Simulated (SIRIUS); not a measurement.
# BeSe (F-43m) in SIRIUS: notebook

One crystal, BeSe, is run at these levels: PBE; tasks: band structure.

Everything below comes from runs of SIRIUS 7.12.0. Logs are shortened: lines on timing, memory, paths and dates and some standing lists are left out, and cuts for length are marked. The log counts tension as positive stress, the text compression.

## Step 1: The crystal as given

Symmetry: F-43m, No. 216, cubic system. Conventional cell: a = 5.070 Å, b = 5.070 Å, c = 5.070 Å, α = 90.00°, β = 90.00°, γ = 90.00°. Se (site symmetry -43m) is surrounded by 4 Be at 2.20 Å. Around Be (site symmetry -43m) lie 4 Se at 2.20 Å.

## Step 2: Band structure, PBE

File sirius.json:

```json
{
  "control": {
    "processing_unit": "cpu",
    "std_evp_solver_name": "lapack",
    "gen_evp_solver_name": "lapack",
    "verbosity": 2,
    "print_forces": true,
    "ortho_rf": true,
    "use_second_variation": true,
    "rmt_max": 3.0,
    "num_bands_to_print": 20,
    "save_wf": true
  },
  "parameters": {
    "electronic_structure_method": "full_potential_lapwlo",
    "xc_functionals": ["XC_GGA_X_PBE", "XC_GGA_C_PBE"],
    "core_relativity": "dirac",
    "valence_relativity": "iora",
    "num_fv_states": 20,
    "smearing": "fermi_dirac",
    "smearing_width": 0.0018374661,
    "pw_cutoff": 20,
    "gk_cutoff": 3.68,
    "lmax_apw": 10,
    "lmax_rho": 8,
    "lmax_pot": 8,
    "num_mag_dims": 0,
    "auto_rmt": 0,
    "ngridk": [9, 9, 9],
    "shiftk": [0, 0, 0],
    "num_dft_iter": 80,
    "energy_tol": 1e-07,
    "density_tol": 1e-05,
    "use_symmetry": true
  },
  "settings": {"tol_ne": 1e-10},
  "iterative_solver": {"type": "exact"},
  "mixer": {"type": "anderson", "beta": 0.5, "max_history": 8},
  "unit_cell": {
    "lattice_vectors": [[0.0, 4.7904557259, 4.7904557259], [4.7904557259, 0.0, 4.7904557259], [4.7904557259, 4.7904557259, 0.0]],
    "atom_types": ["Be", "Se"],
    "atom_files": {"Be": "Be.json", "Se": "Se.json"},
    "atoms": {"Be": [[0.0, 0.0, 0.0]], "Se": [[0.75, 0.75, 0.75]]}
  }
}
```

File Be.json:

```json
{
  "name": "beryllium",
  "symbol": "Be",
  "number": 4,
  "mass": 9.012182,
  "rmin": 1e-06,
  "rmt": 1.8,
  "nrmt": 800,
  "rinf": 16.55,
  "core": "",
  "valence": [
    {"basis": [{"enu": -0.02, "dme": 0, "n": 0, "auto": 0}, {"enu": -0.02, "dme": 1, "n": 0, "auto": 0}]},
    {"l": 0, "n": 1, "basis": [{"enu": 0.08, "dme": 0, "n": 0, "auto": 0}]},
    {"l": 1, "n": 2, "basis": [{"enu": 0.08, "dme": 0, "n": 0, "auto": 0}]},
    {"l": 2, "n": 3, "basis": [{"enu": 0.08, "dme": 0, "n": 0, "auto": 0}]},
    {"l": 3, "n": 4, "basis": [{"enu": 0.08, "dme": 0, "n": 0, "auto": 0}]}
  ],
  "lo": [
    {"l": 0, "basis": [{"enu": 0.08, "dme": 0, "n": 0, "auto": 0}, {"enu": 0.08, "dme": 1, "n": 0, "auto": 0}]},
    {
      "l": 0,
      "basis": [{"enu": -3.5698, "dme": 0, "n": 1, "auto": 1}, {"enu": -3.5698, "dme": 1, "n": 1, "auto": 1}]
    },
    {
      "l": 0,
      "basis": [{"enu": -3.5698, "dme": 1, "n": 1, "auto": 1}, {"enu": 0.08, "dme": 0, "n": 0, "auto": 0}]
    },
    {"l": 0, "basis": [{"enu": 0.08, "dme": 0, "n": 0, "auto": 0}, {"enu": 5.0183, "dme": 0, "n": 0, "auto": 0}]},
    {"l": 1, "basis": [{"enu": 0.08, "dme": 0, "n": 0, "auto": 0}, {"enu": 0.08, "dme": 1, "n": 0, "auto": 0}]},
    {"l": 1, "basis": [{"enu": 0.08, "dme": 1, "n": 0, "auto": 0}, {"enu": 0.08, "dme": 2, "n": 0, "auto": 0}]},
    {"l": 1, "basis": [{"enu": 0.08, "dme": 0, "n": 0, "auto": 0}, {"enu": 4.3393, "dme": 0, "n": 0, "auto": 0}]},
    {"l": 2, "basis": [{"enu": 0.08, "dme": 0, "n": 0, "auto": 0}, {"enu": 0.08, "dme": 1, "n": 0, "auto": 0}]},
    {"l": 2, "basis": [{"enu": 0.08, "dme": 1, "n": 0, "auto": 0}, {"enu": 0.08, "dme": 2, "n": 0, "auto": 0}]},
    {"l": 3, "basis": [{"enu": 0.08, "dme": 0, "n": 0, "auto": 0}, {"enu": 0.08, "dme": 1, "n": 0, "auto": 0}]}
  ],
  "free_atom": [... radial grid and density of the free atom, the start of the SCF ...]
}
```

File Se.json:

```json
{
  "name": "selenium",
  "symbol": "Se",
  "number": 34,
  "mass": 78.96,
  "rmin": 1e-06,
  "rmt": 2.28,
  "nrmt": 800,
  "rinf": 13.6,
  "core": "1s2s2p3s",
  "valence": [
    {"basis": [{"enu": -0.02, "dme": 0, "n": 0, "auto": 0}, {"enu": -0.02, "dme": 1, "n": 0, "auto": 0}]},
    {"l": 0, "n": 1, "basis": [{"enu": -0.0683, "dme": 0, "n": 0, "auto": 0}]},
    {"l": 1, "n": 2, "basis": [{"enu": 0.08, "dme": 0, "n": 0, "auto": 0}]},
    {"l": 2, "n": 3, "basis": [{"enu": 0.08, "dme": 0, "n": 0, "auto": 0}]},
    {"l": 3, "n": 4, "basis": [{"enu": 0.08, "dme": 0, "n": 0, "auto": 0}]}
  ],
  "lo": [
    {
      "l": 0,
      "basis": [{"enu": -0.0683, "dme": 0, "n": 0, "auto": 0}, {"enu": -0.0683, "dme": 1, "n": 0, "auto": 0}]
    },
    {
      "l": 0,
      "basis": [{"enu": -0.0683, "dme": 1, "n": 0, "auto": 0}, {"enu": -0.0683, "dme": 2, "n": 0, "auto": 0}]
    },
    {
      "l": 0,
      "basis": [{"enu": -0.0683, "dme": 0, "n": 0, "auto": 0}, {"enu": 2.2401, "dme": 0, "n": 0, "auto": 0}]
    },
    {"l": 1, "basis": [{"enu": 0.08, "dme": 0, "n": 0, "auto": 0}, {"enu": 0.08, "dme": 1, "n": 0, "auto": 0}]},
    {
      "l": 1,
      "basis": [{"enu": -5.2806, "dme": 0, "n": 3, "auto": 1}, {"enu": -5.2806, "dme": 1, "n": 3, "auto": 1}]
    },
    {
      "l": 1,
      "basis": [{"enu": -5.2806, "dme": 1, "n": 3, "auto": 1}, {"enu": 0.08, "dme": 0, "n": 0, "auto": 0}]
    },
    {"l": 1, "basis": [{"enu": 0.08, "dme": 0, "n": 0, "auto": 0}, {"enu": 3.6196, "dme": 0, "n": 0, "auto": 0}]},
    {"l": 2, "basis": [{"enu": 0.08, "dme": 0, "n": 0, "auto": 0}, {"enu": 0.08, "dme": 1, "n": 0, "auto": 0}]},
    {
      "l": 2,
      "basis": [{"enu": -1.6395, "dme": 0, "n": 3, "auto": 1}, {"enu": -1.6395, "dme": 1, "n": 3, "auto": 1}]
    },
    {
      "l": 2,
      "basis": [{"enu": -1.6395, "dme": 1, "n": 3, "auto": 1}, {"enu": 0.08, "dme": 0, "n": 0, "auto": 0}]
    },
    {"l": 2, "basis": [{"enu": 0.08, "dme": 0, "n": 0, "auto": 0}, {"enu": 4.0812, "dme": 0, "n": 0, "auto": 0}]},
    {"l": 3, "basis": [{"enu": 0.08, "dme": 0, "n": 0, "auto": 0}, {"enu": 0.08, "dme": 1, "n": 0, "auto": 0}]},
    {"l": 3, "basis": [{"enu": 0.08, "dme": 0, "n": 0, "auto": 0}, {"enu": 3.4272, "dme": 0, "n": 0, "auto": 0}]}
  ],
  "free_atom": [... radial grid and density of the free atom, the start of the SCF ...]
}
```

File sirius_start.json:

```json
{
  "control": {
    "processing_unit": "cpu",
    "std_evp_solver_name": "lapack",
    "gen_evp_solver_name": "lapack",
    "verbosity": 1,
    "print_forces": false,
    "ortho_rf": true,
    "use_second_variation": true,
    "rmt_max": 3.0,
    "num_bands_to_print": 20,
    "save_wf": false
  },
  "parameters": {
    "electronic_structure_method": "full_potential_lapwlo",
    "xc_functionals": ["XC_LDA_X", "XC_LDA_C_PW"],
    "core_relativity": "dirac",
    "valence_relativity": "iora",
    "num_fv_states": 20,
    "smearing": "fermi_dirac",
    "smearing_width": 0.0055123983,
    "pw_cutoff": 20,
    "gk_cutoff": 2.95,
    "lmax_apw": 10,
    "lmax_rho": 8,
    "lmax_pot": 8,
    "num_mag_dims": 0,
    "auto_rmt": 0,
    "ngridk": [4, 4, 4],
    "shiftk": [0, 0, 0],
    "num_dft_iter": 30,
    "energy_tol": 0.01,
    "density_tol": 0.05,
    "use_symmetry": true
  },
  "settings": {"tol_ne": 1e-10},
  "iterative_solver": {"type": "exact"},
  "mixer": {"type": "anderson", "beta": 0.5, "max_history": 8},
  "unit_cell": {
    "lattice_vectors": [[0.0, 4.7904557259, 4.7904557259], [4.7904557259, 0.0, 4.7904557259], [4.7904557259, 4.7904557259, 0.0]],
    "atom_types": ["Be", "Se"],
    "atom_files": {"Be": "Be.json", "Se": "Se.json"},
    "atoms": {"Be": [[0.0, 0.0, 0.0]], "Se": [[0.75, 0.75, 0.75]]}
  }
}
```

File sirius_bands.json:

```json
{
  "control": {
    "processing_unit": "cpu",
    "std_evp_solver_name": "lapack",
    "gen_evp_solver_name": "lapack",
    "verbosity": 2,
    "print_forces": true,
    "ortho_rf": true,
    "use_second_variation": true,
    "rmt_max": 3.0,
    "num_bands_to_print": 20,
    "save_wf": true
  },
  "parameters": {
    "electronic_structure_method": "full_potential_lapwlo",
    "xc_functionals": ["XC_GGA_X_PBE", "XC_GGA_C_PBE"],
    "core_relativity": "dirac",
    "valence_relativity": "iora",
    "num_fv_states": 20,
    "smearing": "fermi_dirac",
    "smearing_width": 0.0018374661,
    "pw_cutoff": 20,
    "gk_cutoff": 3.68,
    "lmax_apw": 10,
    "lmax_rho": 8,
    "lmax_pot": 8,
    "num_mag_dims": 0,
    "auto_rmt": 0,
    "ngridk": [9, 9, 9],
    "shiftk": [0, 0, 0],
    "num_dft_iter": 80,
    "energy_tol": 1e-07,
    "density_tol": 1e-05,
    "use_symmetry": true
  },
  "settings": {"tol_ne": 1e-10},
  "iterative_solver": {"type": "exact"},
  "mixer": {"type": "anderson", "beta": 0.5, "max_history": 8},
  "unit_cell": {
    "lattice_vectors": [[0.0, 4.7904557259, 4.7904557259], [4.7904557259, 0.0, 4.7904557259], [4.7904557259, 4.7904557259, 0.0]],
    "atom_types": ["Be", "Se"],
    "atom_files": {"Be": "Be.json", "Se": "Se.json"},
    "atoms": {"Be": [[0.0, 0.0, 0.0]], "Se": [[0.75, 0.75, 0.75]]}
  },
  "kpoints_rel": {
    "G": [0.0, 0.0, 0.0],
    "K": [0.375, 0.375, 0.75],
    "L": [0.5, 0.5, 0.5],
    "U": [0.625, 0.25, 0.625],
    "W": [0.5, 0.25, 0.75],
    "X": [0.5, 0.0, 0.5]
  },
  "kpoints_path": ["G", "X", "W", "K", "G", "L", "U", "W", "L", "K"]
}
```

Potentials or basis: all-electron FP-LAPW, apw+lo standard.

Started as:

```bash
$ OMP_NUM_THREADS=1 sirius.scf --input=sirius_start.json --output=start.json
$ OMP_NUM_THREADS=1 sirius.scf --input=sirius.json --output=output.json --task=1
$ OMP_NUM_THREADS=1 sirius.scf --input=sirius_bands.json --output=bands_out.json --task=2
```

Standard output:

```text
[info] SIRIUS version : 7.12.0
[info] number of MPI ranks           : 1
[info] MPI grid                      : 1 1
[info] maximum number of OMP threads : 1
[fft] FFT context for density and potential
[fft] =====================================
[fft]   plane wave cutoff                     : 20
[fft]   grid size                             : 48 48 48   total : 110592
[fft]   grid limits                           : -23 24   -23 24   -23 24
[fft]   number of G-vectors within the cutoff : 29627
[fft]   number of G-shells                    : 806
[fft] FFT context for coarse grid
[fft] =====================================
[fft]   plane wave cutoff                     : 7.36
[fft]   grid size                             : 18 18 18   total : 5832
[fft]   grid limits                           : -8 9   -8 9   -8 9
[fft]   number of G-vectors within the cutoff : 1459
[fft]   number of G-shells                    : 59
[unit cell] lattice vectors
[unit cell]   a1 :       0.0000000000      4.7904557259      4.7904557259
[unit cell]   a2 :       4.7904557259      0.0000000000      4.7904557259
[unit cell]   a3 :       4.7904557259      4.7904557259      0.0000000000
[unit cell] reciprocal lattice vectors
[unit cell]   b1 :      -0.6558024608      0.6558024608      0.6558024608
[unit cell]   b2 :       0.6558024608     -0.6558024608      0.6558024608
[unit cell]   b3 :       0.6558024608      0.6558024608     -0.6558024608
[unit cell] unit cell volume :       219.86722129 [a.u.^3]
[unit cell] 1/sqrt(omega)    :         0.06744034
[unit cell] MT volume        :        74.07604044 (33.69%)
[unit cell] IT volume        :       145.79118086 (66.31%)
[unit cell] number of atom types : 2
[unit cell] type id : 0 symbol : Be mt_radius :   1.800000 num_atoms : 1
[unit cell] type id : 1 symbol : Se mt_radius :   2.280000 num_atoms : 1
[unit cell] total number of atoms : 2
[unit cell] number of symmetry classes : 2
[unit cell] atom id  type id  class id             position                      vector_field
[unit cell] ------------------------------------------------------------------------------------------
[... 357 lines left out ...]
[find] Total energy                   :   -2445.04530688 (Ha),   -4890.09061375 (Ry)
[find] iteration : 1, RMS (target) : 1.1061e-01 (1.0000e-05) , energy difference (target) : 6.1184e-05 (1.0000e-07)
[find] Total energy                   :   -2445.04529723 (Ha),   -4890.09059446 (Ry)
[find] iteration : 2, RMS (target) : 4.1180e-03 (1.0000e-05) , energy difference (target) : 9.6460e-06 (1.0000e-07)
[find] Total energy                   :   -2445.04529877 (Ha),   -4890.09059754 (Ry)
[... 16 lines left out ...]
[find] valence_eval_sum               :     -54.01120907
[find] core_eval_sum                  :   -1359.43874835
[find] kinetic energy                 :    2502.33755396
[find] enuc                           :   -2957.68269653
[find] <rho|V^{XC}>                   :    -118.34966454
[find] <rho|E^{XC}>                   :     -90.98126413
[find] <mag|B^{XC}>                   :       0.00000000
[find] <rho|V^{H}>                    :   -3797.43784685
[find] smearing (-TS)                 :      -0.00000000
[find] SCF correction                 :       0.00003029
[find] Total energy                   :   -2445.04529983 (Ha),   -4890.09059967 (Ry)
[find] Free energy (E-TS)             :   -2445.04529983 (Ha),   -4890.09059967 (Ry)
[find] band gap (eV)                  :       2.62053089
[find] Efermi                         :       0.22575009
[find] iteration : 6, RMS (target) : 1.5967e-06 (1.0000e-05) , energy difference (target) : -2.1869e-08 (1.0000e-07)
[find] converged after 7 SCF iterations!
[find] Charges and magnetic moments
[find] --------------------------------------------------------------------------------
[find] atom      charge    core leakage
[find] --------------------------------------------------------------------------------
[find]    0    2.822475    0.000000e+00
[find]    1   32.346649    6.808370e-06
[find] total core leakage    : 6.80837038e-06
[find] interstitial charge   : 2.830869
[find] total charge          : 37.999993
[find] Energy
[find] --------------------------------------------------------------------------------
[find] valence_eval_sum               :     -54.01120907
[find] core_eval_sum                  :   -1359.43874835
[find] kinetic energy                 :    2502.33755396
[find] enuc                           :   -2957.68269653
[find] <rho|V^{XC}>                   :    -118.34966454
[find] <rho|E^{XC}>                   :     -90.98126413
[find] <mag|B^{XC}>                   :       0.00000000
[find] <rho|V^{H}>                    :   -3797.43784685
[find] smearing (-TS)                 :      -0.00000000
[find] SCF correction                 :       0.00003029
[find] Total energy                   :   -2445.04529983 (Ha),   -4890.09059967 (Ry)
[find] Free energy (E-TS)             :   -2445.04529983 (Ha),   -4890.09059967 (Ry)
[find] band gap (eV)                  :       2.62053089
[find] Efermi                         :       0.22575009
[ground_state]
[ground_state] ==== total Forces in Ha/bohr =====
[ground_state] atom:    0, force:       0.0000000      0.0000000     -0.0000000
[ground_state] atom:    1, force:       0.0000000      0.0000000     -0.0000000
[ground_state] ==== contribution from density =====
[ground_state] atom:    0, force:       0.0000000      0.0000000      0.0000000
[ground_state] atom:    1, force:       0.0000000      0.0000000     -0.0000000
[ground_state] ==== contribution from Hartree potential =====
[ground_state] atom:    0, force:       0.0000000      0.0000000     -0.0000000
[ground_state] atom:    1, force:       0.0000000      0.0000000      0.0000000
[ground_state] ==== contribution from IBS =====
[ground_state] atom:    0, force:       0.0000000      0.0000000     -0.0000000
[ground_state] atom:    1, force:       0.0000000      0.0000000      0.0000000
```

It took 40 s on 1 thread of Arm Neoverse V2, shared host; peak memory 0.4 GiB.

What came out:

```yaml
Free_energy: -66533.0720 eV
Band_gap_on_the_k_mesh: 2.62 eV, indirect (least direct gap 4.70 eV)
Band_gap_along_the_path: 2.54 eV, indirect (least direct gap 4.70 eV)
All_electrons_inside_the_program's_atomic_spheres: Se 32.35; Be 2.82 (radii Be 1.8, Se 2.28 bohr)
```

Levels at the corners of the path, in eV from the valence-band top:
```csv
point,band 11,band 12,band 13,band 14,band 15,band 16
Γ,0.00,0.00,0.00,4.70,5.02,5.02
X,-5.30,-2.81,-2.81,2.54,4.19,12.09
W,-4.58,-4.04,-3.50,6.20,7.29,7.39
K,-4.85,-4.26,-2.35,3.72,6.92,9.94
Γ,0.00,0.00,0.00,4.70,5.02,5.02
L,-5.99,-1.14,-1.14,4.50,5.99,5.99
U,-4.85,-4.26,-2.35,3.72,6.92,9.94
W,-4.58,-4.04,-3.50,6.20,7.29,7.39
L,-5.99,-1.14,-1.14,4.50,5.99,5.99
K,-4.85,-4.26,-2.35,3.72,6.92,9.94
```

Caveat: the mesh misses the band edges, which the band path finds closer together. Expect the measured gap to be larger: semilocal functionals such as PBE lack the derivative discontinuity.

[end of part 1 of 2]
